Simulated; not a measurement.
## Does relaxation matter for the field gradients of Na2S with Pb replacing Na?

Start: a supercell of Na2S (antifluorite type, Fm-3m) built from a structure deposited in the COD, with all atoms left at the host's positions.

Space group F-43m (No. 216); a = 13.0940 Å.

| site | Wyckoff | site symmetry | x | y | z |
| --- | --- | --- | --- | --- | --- |
| Pb | 4a | -43m | 0.5000 | 0.0000 | 0.5000 |
| Na2 | 24g | 2.mm | 0.7500 | 0.0000 | 0.7500 |
| Na8 | 4b | -43m | 0.0000 | 0.5000 | 0.0000 |
| Na9 | 4d | -43m | 0.7500 | 0.7500 | 0.7500 |
| Na10 | 24f | 2.mm | 0.0000 | 0.7500 | 0.0000 |
| Na16 | 4c | -43m | 0.2500 | 0.2500 | 0.2500 |
| S17 | 16e | .3m | 0.3750 | 0.1250 | 0.3750 |
| S20 | 16e | .3m | 0.8750 | 0.8750 | 0.6250 |

One atom of each set is listed; the run and its k-mesh use a cell of 24 atoms with edges of 9.26, 9.26, 9.26 Å.

Method: Kohn–Sham DFT, PBE, plane waves and PAW, scalar-relativistic, 420 eV cutoff, Γ-centred 3×3×3 k-points, Fermi–Dirac smearing 0.01 eV, cell charge +1.

The largest force at the start is 0.36 eV/Å. Relaxing the ions at fixed cell moves them by 0.104 Å at most (atom 15, Na) and 0.059 Å rms. End positions:

Pb (0.5000, 0.0000, 0.5000)
Na2 (0.7500, 0.9958, 0.7500)
Na8 (0.0000, 0.5000, 0.0000)
Na9 (0.7500, 0.7500, 0.7500)
Na10 (0.0000, 0.7421, 0.0000)
Na16 (0.2500, 0.2500, 0.2500)
S17 (0.3740, 0.1260, 0.3740)
S20 (0.8748, 0.8748, 0.6252)

```tsv
site	moved (Å)	first shell before	first shell after	V_zz before (10²¹ V/m²)	η before
Pb	0.000	4 S at 2.83 Å	4 S at 2.86 Å	0.00	–
Na2	0.055	4 S at 2.83 Å	4 S at 2.80–2.86 Å	-0.20	0.62
Na10	0.104	4 S at 2.83 Å	4 S at 2.78–2.90 Å; also 1 Na at 3.17 Å	-0.18	0.42
S17	0.022	7 Na at 2.83 Å, 1 Pb at 2.83 Å	7 Na at 2.81–2.90 Å, 1 Pb at 2.86 Å	4.53	0.00
S20	0.004	8 Na at 2.83 Å	8 Na at 2.78–2.84 Å	-0.83	0.00
```

(1) What are V_zz and η after the relaxation?

Answers

(1) 

| site | V_zz after | η after | change of V_zz |
| --- | --- | --- | --- |
| Pb | 0.00 | – | 0.00 |
| Na2 | -0.29 | 0.84 | -0.09 |
| Na10 | -0.48 | 0.54 | -0.30 |
| S17 | 3.81 | 0.00 | -0.72 |
| S20 | 0.028 | 0.00 | +0.86 |

The largest change of V_zz is on S20, from -0.83 to 0.028. In per cent, |V_zz| changes by -16 on S (all sites that start above 0.5, bar those whose gradient vanishes or changes sign or whose main axis turns by over 40°). Where |V_zz| stays above 0.1, η moves most on Na2, from 0.62 to 0.84. V_zz changes sign on S20 (same axis). Other sites without a gradient aren't listed.

The defect repeats with the cell of 24 atoms, so it feels its images: sites between two images don't show the values beside a lone defect, and zeros or small values of η there can come from the images' arrangement. A uniform background compensates the cell's charge. Without spin–orbit coupling the gradients at and beside Pb can be off by some per cent, at some sites by more.
Before: The neighbours have not yet relaxed around the defect (largest force 0.36 eV/Å), so a real crystal will differ.
After: The relaxation keeps the site symmetry -43m of the start, so the impurity can't leave its site; a start off the site could end lower.

Cost: of two timed runs behind this (inputs of 24 atoms), the shorter took 39 s of wall time and the longer 85 s, on one thread of Arm Neoverse V2. Launch command: `dft run input.yaml --threads 1 --pin off --max-ram 3072MiB --backend cpu --events-out ev --progress --plain --runs-dir out`. The machines were shared with other jobs. The program was a development build.
